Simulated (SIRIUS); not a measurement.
NbIr: equation of state with PBE

Crystal: NbIr.

```
CELL_PARAMETERS angstrom
2.85035 0.00000 0.00000
0.00000 2.85035 0.00000
0.00000 0.00000 3.86100
ATOMIC_POSITIONS crystal
Ir 0.00000 0.00000 0.00000
Nb 0.50000 0.50000 0.50000
```

| Quantity | Value |
| --- | --- |
| Program | SIRIUS 7.12.0 |
| Task | equation of state |
| Functional | PBE |
| Potentials or basis | all-electron FP-LAPW |
| Cutoff | 172 eV |
| Basis | apw+lo standard |
| k mesh | 9 × 9 × 7 |
| Occupations | fermi-dirac, width 0.05 eV |
| Spin | no spin polarisation |

```
Equilibrium volume                        : 16.05 Å³/atom
Bulk modulus at fixed shape and positions : 257 GPa
Pressure derivative of the bulk modulus   : 4.4
```

Energy against volume, from the lowest point:
```
volume (Å³/atom)  energy (meV/atom)
          14.743              98.91
          15.057              54.90
          15.371              24.57
          15.684               6.66
          15.998               0.00
          16.312               3.25
          16.625              15.56
```

All runs of the series together: 15 min on 1 thread of Arm Neoverse V1 (shared host).

Caveat: the cell was scaled at fixed shape and fractional positions, which overstates the stiffness of a crystal with free parameters, most of all of layers and chains. The run has no spin-orbit coupling, so splittings on Ir are missing.
